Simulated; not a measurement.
# Ti: substituted relatives, part 2 of 4

The structure type of Ti is kept and its elements are changed: Ti → Mn; Ti → Si. Wanted are volume, gap and formation energy of each.

DFT r2SCAN, scalar-relativistic, plane waves, PAW. Earlier steps stand in the parts before.

### Step 5. Full relaxation (Mn)

Input file input.yaml:

```yaml
crystal:
  lattice:
    - [-1.5763424572, 1.5763424572, 1.5763424572]
    - [1.5763424572, -1.5763424572, 1.5763424572]
    - [1.5763424572, 1.5763424572, -1.5763424572]
  atoms:
    - { symbol: Mn, position: [0.0, 0.0, 0.0], spin: 4.22 }
basis:
  ecutwfc: 500
kpoints:
  mp_grid: { grid: [18, 18, 18] }
hamiltonian:
  xc: r2scan
scf:
  occupations: { method: gaussian, width: 0.1 }
output:
  forces: true
  stress: true
  eigenvalues: true
  populations: true
magnetization:
  spin_polarized: true
relax:
  adjacent_minimum: "off"
  f_tol: 0.01
  max_steps: 60
  cell: { stress_tol: 0.1 }
```

Run with:

```sh
$ dft run input.yaml --threads 1 --pin off --max-ram 2560MiB --backend cpu --events-out ev --progress --plain --runs-dir out
```

The log of the run:

```text
Warning: RAYON_NUM_THREADS=1 ignored (pool sized by the plan → 1); use --threads N
Engine: dft, aarch64-unknown-linux-gnu
Pseudopotentials: kind: paw
Pseudopotential: Mn, paw, valence charge 15, recommended cutoff 500 eV (meta_gga), Mn.paw
Functional definition: r2SCAN
  parameter k0 = 0.174
  parameter k1 = 0.065
  parameter a1 = 4.9479
  exchange = r2scan_x(k0 = k0, k1 = k1, a1 = a1)
  correlation = r2scan_c
Crystal: 1 atoms, lattice volume = 15.668 Å³
Basis set: ecut = 500 eV, 381 PW (Γ), exchange–correlation on 80×80×80 points (64 copies of the dense FFT grid, shifted against one another)
Bands: 14, of which v1, the nominal top of the filled ones, is band 8 counted from 1 (7 counted from 0)
Symmetry: 48 space group operations
Space group: Im-3m (ITA 229), of the structure as read, at distance tolerance 2.5e-5 Å
Magnetic group: BNS 229.140 (UNI 1642), of the structure as read, at distance tolerance 2.5e-5 Å
k-points: 195 of 5832
Non-local potential: Mn, projectors of the file, l = 0: 3, l = 1: 2, l = 2: 3, l = 3: 1
PAW form: soft (Blöchl's): semilocal exchange-correlation on the pseudo side does not see the compensation charge
PAW frozen core: Mn, regenerated for the run's functional (the file was generated under x = pbe(κ = 0.804, μ = 0.2195149727645171), c = pbe(β = 0.06672455060314922))
PAW one-centre angular grid: Mn, 590 points (default); XC on 160 Gauss nodes
Initial density: superposition of atomic densities (chi_scale 0.1, normalization cell)
Starting moments: Σ|m| = 4.22 μB on 1 of 1 site
Initial wavefunctions: pseudopotential atomic-orbital guess
Functional: x = r2scan, c = r2scan; τ floored in thin density (d = 2e-4 eV/Å³)
iter 1 solved again at ethr=5.93e-4 eV; its pass at ethr=3.10e-3 eV (dr2=8.89e-2 eV) is discarded
SCF iter   1: F=—  HF=-3903.323820 eV  |F-HF|=—  |Δ(HF+E_count)|=         —  Δρ=1.96e-2 (↑1.06e-2 ↓1.96e-2)  dr2=8.34e-2  dr2_τ=2.15e-3  dr2_m=1.57e-2  M=3.977 μB ∫|m|=3.989 μB  β_m=1.00  ethr=5.93e-4  ⟨swp⟩=2.8  Hψ=37473  notcnv=0
Mixer restart at iter 1: flushing history
preconditioner: auto → none  [metal: Δε(μ)=0.015 eV  Ē_g=12.802 eV  σ=0.100 eV  W_gap=0.08  n_scr=0 (ndim 8)  ℏωp=24.8 eV  f_vac=0.000  D(μ)=0.83/eV (n_scr^D=12)]
SCF iter   2: F=—  HF=-3903.519358 eV  |F-HF|=—  |Δ(HF+E_count)|=         —  Δρ=1.42e-2 (↑1.42e-2 ↓9.22e-3)  dr2=1.99e-2  dr2_τ=2.37e-4  dr2_m=8.73e-3  M=3.913 μB ∫|m|=3.996 μB  β_m=1.00  ethr=5.56e-4  ⟨swp⟩=3.0  Hψ=10689  notcnv=0
Mixer restart at iter 2: flushing history
SCF iter   3: F=—  HF=-3903.605641 eV  |F-HF|=—  |Δ(HF+E_count)|=   8.63e-2  Δρ=8.44e-3 (↑8.44e-3 ↓6.68e-3)  dr2=1.40e-2  dr2_τ=3.65e-4  dr2_m=5.34e-4  M=3.901 μB ∫|m|=4.010 μB  β_m=1.00  ethr=1.33e-4  ⟨swp⟩=2.4  Hψ=10991  notcnv=0  defer=146  κ⁻¹=1.0e0(r=1)
SCF iter   4: F=—  HF=-3903.681931 eV  |F-HF|=—  |Δ(HF+E_count)|=   7.63e-2  Δρ=5.06e-3 (↑3.46e-3 ↓5.06e-3)  dr2=5.17e-3  dr2_τ=1.97e-4  dr2_m=1.24e-4  M=3.891 μB ∫|m|=4.011 μB  β_m=1.00  ethr=9.31e-5  ⟨swp⟩=2.5  Hψ=9640  notcnv=0  defer=153  κ⁻¹=1.6e-1(r=2)
SCF iter   5: F=—  HF=-3903.733585 eV  |F-HF|=—  |Δ(HF+E_count)|=   5.17e-2  Δρ=2.46e-3 (↑2.46e-3 ↓1.18e-3)  dr2=1.26e-3  dr2_τ=8.71e-6  dr2_m=1.12e-4  M=3.885 μB ∫|m|=4.007 μB  β_m=1.00  ethr=3.45e-5  ⟨swp⟩=2.0  Hψ=10578  notcnv=0  defer=156  κ⁻¹=3.9e-2(r=3)
SCF iter   6: F=—  HF=-3903.739892 eV  |F-HF|=—  |Δ(HF+E_count)|=   6.31e-3  Δρ=1.44e-3 (↑1.44e-3 ↓8.28e-4)  dr2=5.93e-4  dr2_τ=4.58e-6  dr2_m=3.31e-5  M=3.882 μB ∫|m|=4.005 μB  β_m=1.00  ethr=8.37e-6  ⟨swp⟩=2.5  Hψ=7797  notcnv=0  defer=157  κ⁻¹=1.1e-3(r=4)
SCF iter   7: F=—  HF=-3903.743813 eV  |F-HF|=—  |Δ(HF+E_count)|=   3.92e-3  Δρ=5.83e-4 (↑5.83e-4 ↓1.56e-4)  dr2=5.91e-5  dr2_τ=3.10e-7  dr2_m=1.16e-5  M=3.876 μB ∫|m|=4.001 μB  β_m=1.00  ethr=3.95e-6  ⟨swp⟩=2.4  Hψ=7573  notcnv=0  defer=157  κ⁻¹=1.2e-4(r=5)
SCF iter   8: F=—  HF=-3903.743867 eV  |F-HF|=—  |Δ(HF+E_count)|=   5.40e-5  Δρ=3.10e-4 (↑3.10e-4 ↓1.33e-4)  dr2=1.94e-5  dr2_τ=1.89e-7  dr2_m=1.87e-6  M=3.872 μB ∫|m|=4.000 μB  β_m=1.00  ethr=3.94e-7  ⟨swp⟩=2.0  Hψ=8397  notcnv=0  defer=158  κ⁻¹=8.8e-5(r=6)
SCF iter   9: F=—  HF=-3903.743928 eV  |F-HF|=—  |Δ(HF+E_count)|=   6.14e-5  Δρ=8.88e-5 (↑8.88e-5 ↓3.48e-5)  dr2=1.07e-6  dr2_τ=2.71e-8  dr2_m=2.33e-7  M=3.873 μB ∫|m|=4.000 μB  β_m=1.00  ethr=1.29e-7  ⟨swp⟩=2.4  Hψ=7625  notcnv=0  defer=158  κ⁻¹=7.6e-6(r=7)
SCF iter  10: F=—  HF=-3903.743931 eV  |F-HF|=—  |Δ(HF+E_count)|=   2.65e-6  Δρ=3.67e-5 (↑3.67e-5 ↓1.54e-5)  dr2=1.79e-7  dr2_τ=6.41e-9  dr2_m=3.50e-8  M=3.873 μB ∫|m|=4.000 μB  β_m=1.00  ethr=7.15e-9  ⟨swp⟩=2.5  Hψ=7031  notcnv=0  defer=158  κ⁻¹=1.3e-6(r=8)
SCF iter  11: F=—  HF=-3903.743932 eV  |F-HF|=—  |Δ(HF+E_count)|=   1.09e-6  Δρ=3.91e-6 (↑3.91e-6 ↓3.65e-6)  dr2=3.73e-9  dr2_τ=1.01e-10  dr2_m=5.24e-10  M=3.873 μB ∫|m|=4.000 μB  β_m=1.00  ethr=1.19e-9  ⟨swp⟩=2.0  Hψ=8407  notcnv=0  defer=158  κ⁻¹=4.7e-7(r=8)
SCF iter  12: F=-3903.743932 eV  HF=-3903.743932 eV  |F-HF|=1.16e-9  |Δ(HF+E_count)|=   2.41e-8  Δρ=4.14e-6 (↑4.14e-6 ↓3.01e-6)  dr2=5.34e-9  dr2_τ=1.15e-11  dr2_m=1.01e-10  M=3.873 μB ∫|m|=4.000 μB  ethr=2.49e-11  ⟨swp⟩=3.2  Hψ=17528  notcnv=0
SCF 1 converged in 12 iterations: F = -3903.743932 eV  dr2 = 5.34e-9
relax step   1: F+E_penalty+E_count = -3903.74393218 eV  Δ(F+E_penalty+E_count) = +0.000e0 eV  max|allowed force component| = 0.000e0 eV/Å  Δτ_max = 0.0000 Å  P = +1.167 GPa  Ω = 15.668 Å³  (12 SCF iters, dr2 threshold 1.00e-7 eV, accepted)
Crystal: 1 atoms, lattice volume = 15.874 Å³
Initial density: handed on by an earlier stage of this run
Starting moments: Σ|m| = 4.22 μB on 1 of 1 site; this step starts from the density that it was given
Initial wavefunctions: those handed on with the density
iter 1 solved again at ethr=3.74e-6 eV; its pass at ethr=3.10e-3 eV (dr2=5.61e-4 eV) is discarded
SCF iter   1: F=—  HF=-3903.742504 eV  |F-HF|=—  |Δ(HF+E_count)|=         —  Δρ=2.96e-3 (↑2.96e-3 ↓9.34e-4)  dr2=5.32e-4  dr2_τ=4.27e-4  dr2_m=5.27e-4  M=3.885 μB ∫|m|=4.019 μB  β_m=1.00  ethr=3.74e-6  ⟨swp⟩=2.0  Hψ=34322  notcnv=0
preconditioner: auto → none  [metal: Δε(μ)=0.033 eV  Ē_g=12.804 eV  σ=0.100 eV  W_gap=0.18  n_scr=0 (ndim 8)  ℏωp=24.7 eV  f_vac=0.000  D(μ)=0.78/eV (n_scr^D=12)]
SCF iter   2: F=—  HF=-3903.744274 eV  |F-HF|=—  |Δ(HF+E_count)|=   1.77e-3  Δρ=6.73e-4 (↑6.73e-4 ↓5.75e-4)  dr2=7.45e-6  dr2_τ=2.49e-6  dr2_m=5.38e-5  M=3.886 μB ∫|m|=4.017 μB  β_m=1.00  ethr=3.55e-6  ⟨swp⟩=2.3  Hψ=10003  notcnv=0  κ⁻¹=1.0e0(r=1)
SCF iter   3: F=—  HF=-3903.744403 eV  |F-HF|=—  |Δ(HF+E_count)|=   1.28e-4  Δρ=1.99e-4 (↑1.99e-4 ↓9.64e-5)  dr2=3.55e-6  dr2_τ=9.37e-8  dr2_m=1.46e-6  M=3.888 μB ∫|m|=4.017 μB  β_m=1.00  ethr=4.96e-8  ⟨swp⟩=2.0  Hψ=8398  notcnv=0  κ⁻¹=1.5e-2(r=2)
SCF iter   4: F=—  HF=-3903.744455 eV  |F-HF|=—  |Δ(HF+E_count)|=   5.22e-5  Δρ=9.34e-5 (↑7.65e-5 ↓9.34e-5)  dr2=1.98e-6  dr2_τ=6.87e-8  dr2_m=8.65e-8  M=3.888 μB ∫|m|=4.017 μB  β_m=1.00  ethr=2.37e-8  ⟨swp⟩=2.2  Hψ=8173  notcnv=0  κ⁻¹=2.3e-4(r=3)
SCF iter   5: F=—  HF=-3903.744520 eV  |F-HF|=—  |Δ(HF+E_count)|=   6.53e-5  Δρ=5.60e-5 (↑5.60e-5 ↓5.60e-5)  dr2=1.71e-6  dr2_τ=6.22e-9  dr2_m=6.98e-9  M=3.889 μB ∫|m|=4.018 μB  β_m=1.00  ethr=1.32e-8  ⟨swp⟩=2.0  Hψ=8398  notcnv=0  κ⁻¹=3.1e-5(r=4)
SCF iter   6: F=—  HF=-3903.744517 eV  |F-HF|=—  |Δ(HF+E_count)|=   3.30e-6  Δρ=5.78e-5 (↑5.64e-5 ↓5.78e-5)  dr2=1.76e-6  dr2_τ=6.77e-9  dr2_m=6.22e-9  M=3.889 μB ∫|m|=4.017 μB  β_m=1.00  ethr=1.14e-8  ⟨swp⟩=1.0  Hψ=5460  notcnv=0  κ⁻¹=9.1e-8(r=5)
SCF iter   7: F=—  HF=-3903.744572 eV  |F-HF|=—  |Δ(HF+E_count)|=   5.47e-5  Δρ=3.22e-5 (↑3.22e-5 ↓2.26e-5)  dr2=4.19e-7  dr2_τ=9.15e-10  dr2_m=8.37e-9  M=3.890 μB ∫|m|=4.018 μB  β_m=1.00  ethr=1.14e-8  ⟨swp⟩=2.0  Hψ=8406  notcnv=0  κ⁻¹=2.4e-8(r=6)
SCF iter   8: F=—  HF=-3903.744582 eV  |F-HF|=—  |Δ(HF+E_count)|=   1.00e-5  Δρ=4.43e-6 (↑3.45e-6 ↓4.43e-6)  dr2=6.67e-9  dr2_τ=1.66e-10  dr2_m=1.56e-10  M=3.891 μB ∫|m|=4.019 μB  β_m=1.00  ethr=2.79e-9  ⟨swp⟩=2.0  Hψ=8422  notcnv=0  κ⁻¹=8.5e-9(r=7)
SCF iter   9: F=-3903.744582 eV  HF=-3903.744582 eV  |F-HF|=1.01e-8  |Δ(HF+E_count)|=   2.11e-7  Δρ=8.63e-6 (↑8.63e-6 ↓6.06e-6)  dr2=2.81e-8  dr2_τ=1.40e-10  dr2_m=3.04e-10  M=3.891 μB ∫|m|=4.019 μB  ethr=4.45e-11  ⟨swp⟩=2.0  Hψ=16781  notcnv=0
the search or the solves at the SCF's close seem to have found levels that the self-consistency loop had missed (the run counts 1). By its estimate they hold under 1e-12 electrons; where the run keeps them, the occupations were computed again with them
SCF 2 converged in 9 iterations: F = -3903.744582 eV  dr2 = 2.81e-8
relax step   2: F+E_penalty+E_count = -3903.74458191 eV  Δ(F+E_penalty+E_count) = -6.497e-4 eV  max|allowed force component| = 0.000e0 eV/Å  Δτ_max = 0.0000 Å  P = +0.052 GPa  Ω = 15.874 Å³  energy of the carried Pulay correction = -1.433e-4 eV  (9 SCF iters, dr2 threshold 1.00e-7 eV, accepted)
Initial wavefunctions: pseudopotential atomic-orbital guess (no wavefunctions were taken with the density)
iter 1 solved again at ethr=1.69e-9 eV; its pass at ethr=3.10e-3 eV (dr2=2.54e-7 eV) is discarded
SCF iter   1: F=—  HF=-3903.744731 eV  |F-HF|=—  |Δ(HF+E_count)|=         —  Δρ=4.11e-5 (↑4.11e-5 ↓1.95e-5)  dr2=3.49e-7  dr2_τ=1.76e-8  dr2_m=2.86e-8  M=3.890 μB ∫|m|=4.019 μB  β_m=1.00  ethr=1.69e-9  ⟨swp⟩=3.4  Hψ=41993  notcnv=0
preconditioner: auto → none  [metal: Δε(μ)=0.031 eV  Ē_g=12.808 eV  σ=0.100 eV  W_gap=0.17  n_scr=0 (ndim 8)  ℏωp=24.7 eV  f_vac=0.000  D(μ)=0.77/eV (n_scr^D=12)]
SCF iter   2: F=—  HF=-3903.744731 eV  |F-HF|=—  |Δ(HF+E_count)|=   8.76e-8  Δρ=1.73e-5 (↑9.08e-6 ↓1.73e-5)  dr2=3.67e-8  dr2_τ=7.45e-9  dr2_m=8.12e-9  M=3.890 μB ∫|m|=4.019 μB  β_m=1.00  ethr=1.69e-9  ⟨swp⟩=2.0  Hψ=7477  notcnv=0  κ⁻¹=1.0e0(r=1)
SCF iter   3: F=—  HF=-3903.744731 eV  |F-HF|=—  |Δ(HF+E_count)|=   8.91e-9  Δρ=7.02e-6 (↑7.02e-6 ↓5.95e-6)  dr2=5.70e-9  dr2_τ=1.91e-9  dr2_m=2.05e-10  M=3.890 μB ∫|m|=4.019 μB  β_m=1.00  ethr=2.45e-10  ⟨swp⟩=1.5  Hψ=5683  notcnv=0  κ⁻¹=1.0e-1(r=2)
SCF iter   4: F=—  HF=-3903.744731 eV  |F-HF|=—  |Δ(HF+E_count)|=   1.15e-8  Δρ=4.23e-6 (↑4.23e-6 ↓3.59e-6)  dr2=1.33e-9  dr2_τ=6.70e-10  dr2_m=2.54e-10  M=3.890 μB ∫|m|=4.019 μB  β_m=1.00  ethr=3.80e-11  ⟨swp⟩=2.1  Hψ=7653  notcnv=0  κ⁻¹=2.1e-3(r=3)
SCF iter   5: F=—  HF=-3903.744731 eV  |F-HF|=—  |Δ(HF+E_count)|=   2.58e-8  Δρ=1.49e-6 (↑1.49e-6 ↓1.45e-6)  dr2=9.52e-10  dr2_τ=5.85e-11  dr2_m=3.70e-12  M=3.890 μB ∫|m|=4.019 μB  β_m=1.00  ethr=8.86e-12  ⟨swp⟩=2.0  Hψ=8419  notcnv=0  κ⁻¹=8.6e-5(r=4)
SCF iter   6: F=—  HF=-3903.744731 eV  |F-HF|=—  |Δ(HF+E_count)|=   1.71e-8  Δρ=6.41e-7 (↑6.41e-7 ↓5.90e-7)  dr2=1.03e-10  dr2_τ=1.42e-11  dr2_m=2.17e-12  M=3.890 μB ∫|m|=4.019 μB  β_m=1.00  ethr=6.34e-12  ⟨swp⟩=2.0  Hψ=8217  notcnv=0  κ⁻¹=3.3e-5(r=5)
SCF iter   7: F=—  HF=-3903.744731 eV  |F-HF|=—  |Δ(HF+E_count)|=   5.23e-9  Δρ=2.13e-7 (↑1.83e-7 ↓2.13e-7)  dr2=1.95e-11  dr2_τ=7.74e-14  dr2_m=2.05e-13  M=3.891 μB ∫|m|=4.019 μB  β_m=1.00  ethr=1.00e-12  ⟨swp⟩=2.0  Hψ=8420  notcnv=0  κ⁻¹=7.0e-6(r=6)
SCF iter   8: F=—  HF=-3903.744731 eV  |F-HF|=—  |Δ(HF+E_count)|=  6.96e-10  Δρ=1.34e-7 (↑8.60e-8 ↓1.34e-7)  dr2=4.44e-12  dr2_τ=9.68e-14  dr2_m=2.43e-13  M=3.891 μB ∫|m|=4.019 μB  β_m=1.00  ethr=1.00e-12  ⟨swp⟩=2.0  Hψ=7497  notcnv=0  κ⁻¹=1.5e-6(r=7)
SCF iter   9: F=-3903.744731 eV  HF=-3903.744731 eV  |F-HF|=1.82e-12  |Δ(HF+E_count)|=  4.00e-10  Δρ=2.53e-8 (↑2.33e-8 ↓2.53e-8)  dr2=2.15e-13  dr2_τ=4.51e-15  dr2_m=1.58e-14  M=3.891 μB ∫|m|=4.019 μB  ethr=1.00e-12  ⟨swp⟩=2.5  Hψ=18245  notcnv=0
SCF 3 converged in 9 iterations: F = -3903.744731 eV  dr2 = 2.15e-13
relax step   3: F+E_penalty+E_count = -3903.74473069 eV  Δ(F+E_penalty+E_count) = -1.488e-4 eV  max|allowed force component| = 0.000e0 eV/Å  Δτ_max = 0.0000 Å  P = +0.059 GPa  Ω = 15.874 Å³  stress off target by 5.92e-2 GPa  SCF on the basis re-selected at this cell (its energy is not comparable with the rows above)  (9 SCF iters)
basis re-selected at this cell: Δ(F+E_penalty+E_count) = -1.488e-4 eV, ΔP = +0.007 GPa vs the last step (what re-selecting the basis moved, of the pressure what is left beyond the Pulay correction that the steps carried, after the strain that the cell walked since its last selection, with what the two solves' SCF thresholds leave and, on support functions, any second-order correction that the steps lacked; it is no measure of the basis error at this ecutwfc). This SCF's stress stands 5.92e-2 GPa from its target on what of the cell is left free (relax.cell.stress_tol is 1.00e-1 GPa) and its largest allowed force component is 0.00e0 eV/Å (relax.f_tol is 1.00e-2 eV/Å): within both
SCF converged after 9 iterations
Stability not checked: this state was not tested for a lower state beside it, because the mixer in use, unlike msr1, does not test its closes by its own steps (another_mixer; see scf.mixing.algorithm and scf.lower_state_search)
Magnetization: 3.8905 μB (9.4453 up, 5.5547 down)
Absolute magnetization: 4.0186 μB (∫|ρ↑−ρ↓|, with the PAW one-centre terms)
Spin contamination: 0.1333 ħ² per cell (⟨S²⟩ above its minimum at these occupations)
Per-site moments (μB) at R_I (Å): [(3.888444413997811, 1.1311752565382787)]
Free energy (F): -3903.744731 eV
Harris-Foulkes:  -3903.744731 eV  (|F-HF|=1.82e-12)
Internal energy: -3903.740898 eV  (E = F + TS)
E sigma→0 (E₀):  -3903.742814 eV
Entropy (-TS):   -0.003833 eV (-3.833 meV/atom)
Fermi energy:    13.282644 eV
--- Per-component energies (eV) ---
  E_band       = -277.676327
  E_kinetic    = 299.699880
  E_local      = -1980.098672  (includes V_loc(G=0)·N_el)
  E_nonlocal   = 250.958044
  E_hartree    = 810.628707
  E_xc         = -107.555527
  E_vxc        = -158.208140  (∫ρ·V_xc dr)
  E_paw        = -1315.264990  (= ΣΔE_a)
  E_vpaw       = -322.121348  (= ΣTr[D̂ρ^β])
  E_aug_tail   = -0.000004  (compensation charges beyond the density's cutoff)
  E_vtau       = 10.836473  (kinetic-family band-sum trace: ∫τ·v_τ [+ j·A + Jᵃ·Aᵃ] dr)
  E_ewald      = -1861.825292
  E_core_change = -0.283043  (= ΣΔE_core)
  E_smearing   = -0.003833  (= −TS)
  E_closure    = -0.000000  (closes the sum)
  Σ components = -3903.744731   (vs F -3903.744731, Δ=0.00e0)
--- Forces (eV/Å), atoms counted from 1 ---
  atom   1  Mn    -0.00000000     0.00000000    -0.00000000
  max |Σ_I F_I| component: 1.19e-31 eV/Å
--- Stress (GPa, compression-positive) ---
        0.059187      -0.000000       0.000000
        0.000000       0.059187       0.000000
       -0.000000      -0.000000       0.059187
  P = ⅓ Tr σ = 0.0592 GPa (0.592 kbar)
--- Band table (eV; the first three rows and the last of 390) ---
  k-point 0 ↑: bands = ["-71.1816", "-38.5442", "-38.5442", "-38.5442", "5.4037", "10.2498", "10.2498", "10.2498", "11.4655", "11.4655", "33.7663", "33.7663", "33.7663", "38.2031"]
  k-point 1 ↑: bands = ["-71.1807", "-38.5503", "-38.5464", "-38.5442", "5.5085", "10.2256", "10.2497", "10.3004", "11.4404", "11.4668", "33.0148", "33.6170", "33.6495", "36.8831"]
  k-point 2 ↑: bands = ["-71.1780", "-38.5679", "-38.5525", "-38.5440", "5.8173", "10.1561", "10.2458", "10.4486", "11.3783", "11.4714", "31.1734", "33.0248", "33.3674", "35.2532"]
  k-point 194 ↓: bands = ["-65.6330", "-33.2269", "-33.2269", "-33.2269", "11.8194", "11.8194", "17.5488", "17.5488", "17.5488", "21.8589", "21.8589", "21.8589", "27.5457", "27.5457"]
--- Relaxed structure (2 steps of the walk, 2 accepted, 1 SCFs on fresh bases) ---
  F+E_penalty+E_count = -3903.74473069 eV   max|allowed force component| = 0.000e0 eV/Å   (the final SCF, on the basis selected at the relaxed cell)
  cell:  # Å, volume = 15.8743 Å³
    - [-1.5832347608800463, 1.5832347608800463, 1.5832347608800463]
    - [1.5832347608800463, -1.5832347608800463, 1.5832347608800463]
    - [1.5832347608800463, 1.5832347608800463, -1.5832347608800463]
  atoms:
    - { symbol: Mn, position: [0.0, 0.0, 0.0] }
--- Löwdin populations: 1 site ---
  site symbol       q [e]    m [muB]
     0     Mn     14.6883     4.0436
  spilling = 0.020783 (of n_electrons = 15.000000)
```

Run time: 46 s. Hardware: 1 thread of Arm Neoverse V1, shared host; peak memory 0.47 GiB.

The steps of the relaxation:

| step | E - E(step 1) (eV/cell) | largest force component (eV/Å) | pressure (GPa) | volume (Å³) |
| --- | --- | --- | --- | --- |
| 1 | 0.0000 | 0.0000 | 1.17 | 15.67 |
| 2 | -0.0006 | 0.0000 | 0.05 | 15.87 |
| 3 | -0.0008 | 0.0000 | 0.06 | 15.87 |

Step 1 is the start. Step 3 repeats the geometry before it on a plane-wave basis chosen anew for that cell, so its energy need not be comparable with the rows above.

Lengths and angles in the start's conventional setting:

|  | before | after | change |
| --- | --- | --- | --- |
| a (Å) | 3.153 | 3.166 | +0.4 % |
| b (Å) | 3.153 | 3.166 | +0.4 % |
| c (Å) | 3.153 | 3.166 | +0.4 % |
| volume (Å³/atom) | 15.67 | 15.87 | +1.3 % |
| shortest distance (Å) | 2.730 | 2.742 | +0.4 % |
| space group (0.01 Å) | Im-3m | Im-3m | same |

Forces and stress were held to the start's 48 operations: a distortion of lower symmetry was not tested.

Site by site:

```csv
atom,moment in the atom's sphere (μB),Löwdin electrons
Mn1,3.89,14.69
```

The Löwdin counts miss 0.31 of the 15 electrons, which the atomic orbitals do not span, so they are no charges.

### Step 6. A further run, with the input changed

input.yaml, as its differences from that of step 5:

```diff
@@ -14,8 +14,7 @@
 scf:
-  occupations: { method: gaussian, width: 0.1 }
+  max_iter: 75
 output:
   forces: true
+  eigenvalues: true
   stress: true
-  eigenvalues: true
-  populations: true
 magnetization:
```

Run with:

```sh
$ dft run input.yaml --threads 1 --pin off --max-ram 2560MiB --backend cpu --events-out ev --progress --plain --runs-dir out
```

The log of the run:

```text
Error: YAML parse error: `scf.occupations.method` is required: fixed only where the cell keeps a band gap throughout the run, explicit beside scf.occupations.values (under evaluate: without them), else a smearing such as fermi_dirac (scf.occupations.width is optional; its entry in the input reference gives the default)
```

It took 0.02 s on 1 thread of Arm Neoverse V1, shared host; peak memory 0.029 GiB.

### Step 7. Reading the log

Nothing was computed: the input was turned down at the start. Its message: «`scf.occupations.method` is required: fixed only where the cell keeps a band gap throughout the run, explicit beside scf.occupations.values (under evaluate: without them) ...»

In the input, scf.occupations.method is missing; scf.occupations.width is missing. A block that this kind of run needs isn't there.

Remedy: set scf.occupations.method to gaussian and scf.occupations.width to 0.1.

### Step 8. Ti → Si: the starting cell

The start of Si: fractional positions of relaxed Ti, cell scaled by 0.782, a guess from tabulated radii.

[end of part 2 of 4]
